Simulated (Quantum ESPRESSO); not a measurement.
## HgS under changes of volume

One of the cells (25.047 Å³/atom); the others are scaled copies at fixed shape and fractional positions:

```xyz
2
Lattice="0.0000 2.9259 2.9259 2.9259 0.0000 2.9259 2.9259 2.9259 0.0000" Properties=species:S:1:pos:R:3 pbc="T T T"
Hg    0.0000    0.0000    0.0000
S     4.3888    4.3888    4.3888
```

Measurements of this composition are mostly on another form, of space group No. 152.

```yaml
Program: Quantum ESPRESSO 7.5
Functional: rev-vdW-DF2
Potentials_or_basis: PseudoDojo 0.4.1 SR PBE standard
Cutoff: 898 eV
Density_cutoff: 3592 eV
k_mesh: 8 × 8 × 8
Occupations: fermi-dirac, width 0.05 eV
Spin: no spin polarisation
```

```csv
volume (Å³/atom),energy over the lowest point (meV/atom),pressure (GPa)
23.544,?,?
24.045,38.99,6.1
24.546,22.55,4.4
25.047,10.92,3.0
25.548,3.59,1.7
26.049,0.08,0.5
26.550,0.00,-0.5
```

**Question.** What does the run at 23.544 Å³/atom give?

**Answer.** Energy over the lowest point 60.81 meV/atom; pressure 7.9 GPa.

Worked out: A Birch-Murnaghan fit of order 3 (a polynomial in V^(-2/3)) to the other rows has its minimum at 26.31 Å³/atom with B0 = V·E''(V) = 54 GPa and B' = 4.9. It gives 60.83 meV/atom at 23.544 Å³/atom, against the run's 60.81, and -dE/dV = 7.9 GPa, against 7.9.

Energies are extrapolated to zero smearing.

Caveats: the potentials were made for another functional, which shifts forces and pressure.

Timing: 7 timed runs behind this (rev-vdW-DF2 single point; inputs of 2 atoms) took 87 s to 1.7 min of wall time each (median 99 s), on one thread of Arm Neoverse V1. Launch command: `OMP_NUM_THREADS=1 pw.x -in pw.in > pw.out`. The hosts were shared, so the times are rough.
